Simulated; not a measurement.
Method: DFT PBE, scalar-relativistic, plane waves, PAW. All cells share a 420 eV cutoff and Γ-centred k meshes spaced at most about 0.3 Å⁻¹ (about 0.25 or finer for metals, 2π included). No spin polarisation in the final relaxations.

These are static total energies at zero pressure. Lower structures may exist.

Problem. Order these relaxed structures of Cu2O by energy, lowest first, with the energy over the lowest of them.
A.

Space group Immm (No. 71). a = 2.786 Å, b = 4.472 Å, c = 5.486 Å, α = 90.00°, β = 90.00°, γ = 90.00°
```json
{"atom": "Cu", "site": "4j", "symmetry": "mm2", "x": "0.0000", "y": "0.5000", "z": "0.7739"}
{"atom": "O", "site": "2a", "symmetry": "mmm", "x": "0.0000", "y": "0.0000", "z": "0.0000"}
```

B.

Space group Cmmm (No. 65). a = 2.709 Å, b = 5.068 Å, c = 5.226 Å, α = 90.00°, β = 90.00°, γ = 90.00°
| atom | site | symmetry | x | y | z |
| --- | --- | --- | --- | --- | --- |
| Cu | 4k | mm2 | 0.0000 | 0.0000 | 0.2687 |
| O | 2b | mmm | 0.5000 | 0.0000 | 0.0000 |

C.

Space group Pn-3m:1 (No. 224). a = 4.298 Å, b = 4.298 Å, c = 4.298 Å, α = 90.00°, β = 90.00°, γ = 90.00°
```
atom  site  symmetry       x       y       z
  Cu    4b      .-3m  0.2500  0.2500  0.2500
   O    2a      -43m  0.0000  0.0000  0.0000
```

D.

Space group R-3m:H (No. 166). a = 2.784 Å, b = 2.784 Å, c = 15.219 Å, α = 90.00°, β = 90.00°, γ = 120.00°
| atom | site | symmetry | x | y | z |
| --- | --- | --- | --- | --- | --- |
| Cu | 6c | 3m | 0.6667 | 0.3333 | 0.7545 |
| O | 3a | -3m | 0.0000 | 0.0000 | 0.0000 |

Solution. C (0 meV/atom), D (405 meV/atom), B (453 meV/atom), A (468 meV/atom). Forms: C cuprite type, Pn-3m; D R-3m; B Cmmm; A Immm. Counting O atoms around Cu (those within 1.25 times the shortest such distance or 1.15 times the sum of covalent radii; a plus sign parts nearer from farther groups): C has Cu 2; D has Cu 3; B has Cu 2; A has Cu 2+2.

No Hubbard U is applied to the 3d shell of Cu. The Pn-3m cell at 13.2 Å³/atom was relaxed from a cell as deposited in COD. With atoms moved at random, Pn-3m came back. Other cells relaxed within their symmetry can be saddle points. Some types were kept out of the candidates beforehand, so the set may lack a known form.

Run times: 4 of the runs behind this (PBE cell relaxation; inputs of 3 to 6 atoms) took 59 s to 5.8 min of wall time each, on one thread of Arm Neoverse V2. Launch command: `dft run input.yaml --threads 1 --pin off --max-ram 2560MiB --backend cpu --events-out ev --progress --plain --runs-dir out`. The hosts were shared, and the program was a development build.
